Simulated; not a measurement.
The system is InPt.

```
Pt In
1.0
     1.58244    0.91362    4.32863
    -1.58244    0.91362    4.32863
     0.00000   -1.82725    4.32863
Pt In
1 1
Cartesian
  0.0000 0.0000 0.0000
  0.0000 0.0000 6.4930
```

The cell comes from a database or a generator and needn't be the stable form of this composition.

- Program: an electronic-structure code
- Task: relaxation of cell and atoms
- Functional: HF
- Potentials or basis: built-in PAW
- Cutoff: 420 eV (not typed: the program's choice for these potentials)
- k mesh: 5 × 5 × 5
- Occupations: fermi-dirac, width 0.05 eV
- Spin: no spin polarisation

At the start: volume 18.77 Å³/atom.

**Question.** How do energy, volume and symmetry change on relaxing?

**Answer.** It ends after 5 steps and the volume is 19.45 Å³/atom (+3.6 %); space group R-3m (No. 166, to 0.05 Å).

The path:
| step | energy change (eV) | largest force (eV/Å) | volume (Å³) |
| --- | --- | --- | --- |
| 1 | 0.0000 | 0.0000 | 37.55 |
| 2 | -0.0217 | 0.0000 | 40.27 |
| 3 | -0.0421 | 0.0000 | 39.09 |
| 4 | -0.0425 | 0.0000 | 38.89 |
| 5 | -0.0431 | 0.0000 | 38.89 |

Final structure:
```
Pt In
1.0
     1.62640    0.93900    4.24460
    -1.62640    0.93900    4.24460
     0.00000   -1.87800    4.24460
Pt In
1 1
Direct
  0.00000 0.00000 0.00000
  0.50000 0.50000 0.50000
```

Caveat: the k mesh is coarse (spacing up to 0.47 Å⁻¹), so the values aren't converged, least of all with exact exchange; the plane-wave basis is chosen anew once the cell has moved, so the energies of steps on either side of that aren't comparable; the PAW data sets come from PBE, with cores solved anew for the run's functional, which leaves a small shift of forces and pressure.

The HF cell relaxation behind this (2 atoms in its input) needed 1.7 min of wall time on one NVIDIA H100 GPU, with 2 threads of AMD EPYC 7R13 (Zen 3). The host was shared, and the program was a development build.
